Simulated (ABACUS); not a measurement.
# NbH2 (Fm-3m) in ABACUS: single point with PBE

Aim: the single point of NbH2 with PBE.

All numbers are computed with ABACUS 3.10.1; they aren't measurements. Logs are shortened: lines on timing, memory, paths and dates and some standing lists are left out, and cuts for length are marked.

**1. The structure**

The structure is cubic, space group Fm-3m (No. 225). Conventional cell: a = 4.563 Å, b = 4.563 Å, c = 4.563 Å, α = 90.00°, β = 90.00°, γ = 90.00°. Nb (site symmetry m-3m) has 8 H at 1.98 Å as nearest neighbours. H (site symmetry -43m) has 4 Nb at 1.98 Å as nearest neighbours.

**2. Single point, PBE**

Input file INPUT:

```
INPUT_PARAMETERS
suffix              NbH2
calculation         scf
basis_type          lcao
pseudo_dir          ./
orbital_dir         ./
symmetry            1
dft_functional      pbe
ecutwfc             100
pseudo_rcut         10
nspin               1
nbands              12
ks_solver           genelpa
smearing_method     fd
smearing_sigma      0.00367493
scf_thr             1e-07
scf_nmax            100
mixing_type         broyden
mixing_beta         0.7
cal_force           1
cal_stress          1
out_mul             1
```

Input file STRU:

```
ATOMIC_SPECIES
Nb 92.9064 Nb.upf
H 1.0080 H.upf

NUMERICAL_ORBITAL
Nb_confined-atom_7au_2s1p1d.orb
H_confined-atom_6au_1s.orb

LATTICE_CONSTANT
1.8897261246

LATTICE_VECTORS
0.0000000000 2.2815000000 2.2815000000
2.2815000000 0.0000000000 2.2815000000
2.2815000000 2.2815000000 0.0000000000

ATOMIC_POSITIONS
Direct

Nb
0.0
1
0.0000000000 0.0000000000 0.0000000000 1 1 1

H
0.0
2
0.7500000000 0.7500000000 0.7500000000 1 1 1
0.2500000000 0.2500000000 0.2500000000 1 1 1
```

Input file KPT:

```
K_POINTS
0
Gamma
10 10 10 0 0 0
```

Potentials or basis: PseudoDojo NC SR 0.4.1 PBE standard, SZ LCAO (the cutoffs set its grid).

The run is started by

```sh
$ OMP_NUM_THREADS=1 mpirun -np 4 abacus > log
```

running log:

```text
ABACUS v3.10.1

               Atomic-orbital Based Ab-initio Computation at UStc

 ------------------------------------------------------------------------------------

 READING GENERAL INFORMATION
                           global_out_dir = OUT.NbH2/
                           global_in_card = INPUT
                               pseudo_dir = ./
                              orbital_dir = ./
                                    DSIZE = 4
                                    GSIZE = 1

 READING UNITCELL INFORMATION
                                    ntype = 2
                  lattice constant (Bohr) = 1.88973
              lattice constant (Angstrom) = 1

 READING ATOM TYPE 1
                               atom label = Nb
                      L=0, number of zeta = 2
                      L=1, number of zeta = 1
                      L=2, number of zeta = 1
             number of atom for this type = 1

 READING ATOM TYPE 2
                               atom label = H
                      L=0, number of zeta = 1
             number of atom for this type = 2

                        TOTAL ATOM NUMBER = 3
DIRECT COORDINATES
    atom                   x                   y                   z     mag                  vx                  vy                  vz
taud_Nb1            0.0000000000        0.0000000000        0.0000000000  0.0000        0.0000000000        0.0000000000        0.0000000000
taud_H1            0.7500000000        0.7500000000        0.7500000000  0.0000        0.0000000000        0.0000000000        0.0000000000
taud_H2            0.2500000000        0.2500000000        0.2500000000  0.0000        0.0000000000        0.0000000000        0.0000000000

                          Volume (Bohr^3) = 160.283
                             Volume (A^3) = 23.7515

 Lattice vectors: (Cartesian coordinate: in unit of a_0)
                   +0             +2.2815             +2.2815
              +2.2815                  +0             +2.2815
              +2.2815             +2.2815                  +0
 Reciprocal vectors: (Cartesian coordinate: in unit of 2 pi/a_0)
            -0.219154           +0.219154           +0.219154
            +0.219154           -0.219154           +0.219154
            +0.219154           +0.219154           -0.219154
 The esolver type has been set to : ksdft_lcao

                PAO radial cut off (Bohr) = 10

 Read in pseudopotential file is Nb.upf
                     pseudopotential type = NC
          exchange-correlation functional = PBE
                 nonlocal core correction = 1
                        valence electrons = 13
                                     lmax = 2
                           number of zeta = 4
[... 7 lines left out ...]
                PAO radial cut off (Bohr) = 10

 Read in pseudopotential file is H.upf
[... 193 lines left out ...]
                 big cell numbers in grid = [ 8, 8, 8 ]
             meshcell numbers in big cell = [ 5, 5, 5 ]
                        extended fft grid = [ 12, 12, 12 ]
                dimension of extened grid = [ 33, 33, 33 ]
                            UnitCellTotal = 125
              Atom number in sub-FFT-grid = 3
    Local orbitals number in sub-FFT-grid = 12
                                ParaV.nnr = 2734
                                 init_chg = atomic

 LCAO ALGORITHM --------------- ION=   1  ELEC=   1--------------------------------

 Density error is 0.0815893960272
----------------------------------------------------------
     Energy           Rydberg                 eV
----------------------------------------------------------
 E_KohnSham     -126.8635376355      -1726.0669802805
 E_Harris       -128.3383748535      -1746.1331700674
 E_Fermi        1.2214872579         16.6191867421
----------------------------------------------------------
[... 58 lines left out ...]
 Density error is 7.50945513556e-08
----------------------------------------------------------
     Energy           Rydberg                 eV
----------------------------------------------------------
 E_KohnSham     -126.8757407675      -1726.2330124093
 E_KS(sigma->0) -126.8755141447      -1726.2299290477
 E_Harris       -126.8757419099      -1726.2330279519
 E_band         -7.0846546878        -96.3916721171
 E_one_elec     -21.0599622028       -286.5354856228
 E_Hartree      17.8803786305        243.2750317725
 E_xc           -27.6840138700       -376.6603321432
 E_Ewald        -96.0116900796       -1306.3060596927
 E_entropy(-TS) -0.0004532456        -0.0061667231
 E_descf        0.0000000000         0.0000000000
 E_exx          0.0000000000         0.0000000000
 E_Fermi        1.1572998338         15.7458720336
----------------------------------------------------------

 charge density convergence is achieved
 final etot is -1726.2330124 eV
 EFERMI = 15.745872034 eV

 STATE ENERGY(eV) AND OCCUPATIONS    NSPIN == 1
 1/47 kpoint (Cartesian) = 0.0000 0.0000 0.0000 (685 pws)
       1       -39.5720     0.00200000
       2       -15.3975     0.00200000
       3       -15.3975     0.00200000
       4       -15.3975     0.00200000
       5        4.83045     0.00200000
       6        14.3057     0.00200000
       7        14.3057     0.00200000
       8        14.3057     0.00200000
       9        14.6285     0.00200000
      10        16.9096    1.56054e-13
      11        16.9096    1.56054e-13
      12        31.9268        0.00000
[... 57 lines left out ...]
 6/47 kpoint (Cartesian) = 0.10958 0.10958 0.10958 (677 pws)
       1       -39.4838     0.00800000
       2       -16.1036     0.00800000
       3       -15.4835     0.00800000
       4       -15.4835     0.00800000
       5        7.04936     0.00800000
       6        10.5974     0.00800000
       7        14.4290     0.00800000
       8        14.4290     0.00800000
       9        18.3164    3.76252e-25
      10        18.3164    3.76252e-25
      11        21.8391    9.51008e-56
      12        30.5983        0.00000

[... levels at 41 further k points ...]

 correction force for each atom along direction 1 is 4.59586e-15
 correction force for each atom along direction 2 is -5.52885e-15
 correction force for each atom along direction 3 is -3.60071e-15
------------------------------------------------------------------------------------------
 TOTAL-FORCE (eV/Angstrom)
------------------------------------------------------------------------------------------
                       Nb1         0.0000000000         0.0000000000         0.0000000000
                        H1         0.0000000000         0.0000000000         0.0000000000
                        H2         0.0000000000         0.0000000000         0.0000000000
------------------------------------------------------------------------------------------

----------------------------------------------------------------
 TOTAL-STRESS (KBAR)
----------------------------------------------------------------
        37.5799540878         0.0000000000        -0.0000000000
         0.0000000000        37.5799540878         0.0000000000
         0.0000000000         0.0000000000        37.5799540878
----------------------------------------------------------------
 TOTAL-PRESSURE: 37.579954 KBAR

 --------------------------------------------
 !FINAL_ETOT_IS -1726.2330124092520691 eV
 --------------------------------------------
```

mulliken.txt:

```text
 0
CALCULATE THE MULLIkEN ANALYSIS FOR EACH ATOM
 Total charge:	15
Decomposed Mulliken populations
0                             Zeta of Nb              Spin 1
s                                      0              1.9991
s                                      1              0.2892
SUM OVER M+Zeta                                       2.2882

pz                                     0              1.9977
px                                     0              1.9982
py                                     0              1.9990
SUM OVER M                                            5.9950
SUM OVER M+Zeta                                       5.9950

dz^2                                   0              1.2104
dxz                                    0              0.5745
dyz                                    0              0.7879
dx^2-y^2                               0              0.6844
dxy                                    0              0.8497
SUM OVER M                                            4.1070
SUM OVER M+Zeta                                       4.1070

SUM OVER M+Zeta+L                                    12.3902

Total Charge on atom:                 Nb             12.3902

1                              Zeta of H              Spin 1
s                                      0              1.3049
SUM OVER M+Zeta                                       1.3049

SUM OVER M+Zeta+L                                     1.3049

Total Charge on atom:                  H              1.3049

2                              Zeta of H              Spin 1
s                                      0              1.3049
SUM OVER M+Zeta                                       1.3049

SUM OVER M+Zeta+L                                     1.3049

Total Charge on atom:                  H              1.3049
```

It took 1.3 s on 4 MPI ranks of Intel Xeon 6975P-C (Granite Rapids), shared host; peak memory 0.36 GiB.

These settings aren't checked as converged: the numbers below hold their error.

What came out:

| Property | Result |
| --- | --- |
| Free energy | -1726.2330 eV |
| Pressure | 3.8 GPa |
| Band gap on the k mesh | none (metal or under the smearing width) |
| Mulliken charges | Nb +0.61; H -0.30 e |

Caveat: the atomic orbitals were generated for these runs and aren't a published set; Mulliken charges move with the basis; the basis of atomic orbitals isn't converged, which shifts pressures, moduli and gaps.
